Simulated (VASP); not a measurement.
The system is SbAs (Stibarsen).

```
Sb As
1.0
     2.01275    1.16206    3.61233
    -2.01275    1.16206    3.61233
     0.00000   -2.32412    3.61233
Sb As
1 1
Cartesian
  0.0295 -0.1188 5.4475
  0.0431 -0.0225 0.0323
```

The cell isn't the ideal one: atoms moved at random, drawn with an rms of 0.1 Å.

Base run:

```yaml
Program: VASP 6.6.1
Functional: PBE
Potentials_or_basis: VASP PAW PBE potentials, release 64 (Sb, As)
Cutoff: 520 eV
k_mesh: 8 × 8 × 8
Occupations: gaussian, width 0.1 eV
Spin: no spin polarisation
```

Its results: band gap on the k mesh none (metal or under the smearing width); pressure -1.0 GPa; largest force 0.223 eV/Å.

**Question.** The run is repeated on the same cell with these changes: functional from PBE to PBEsol; further incar settings from ALGO = Fast; EDIFF = 1e-06; NBANDS = 12 to ALGO = Fast; EDIFF = 1e-07; NBANDS = 12. What comes out?

**Answer.** Band gap on the k mesh none (metal or under the smearing width); pressure -3.9 GPa; largest force 0.221 eV/Å.

Caveats: the PAW data sets were made with another functional, which shifts forces and pressure a little (some runs).

Wall times with 2 atoms in the input: PBE single point, 86 s; PBEsol single point, 94 s. They ran on one MPI rank of Intel Xeon Platinum 8488C (Sapphire Rapids). Launch command: `mpirun -np 1 vasp_std > vasp.out`. Each time covers all that its run computed. The hosts were shared, so the times are rough.
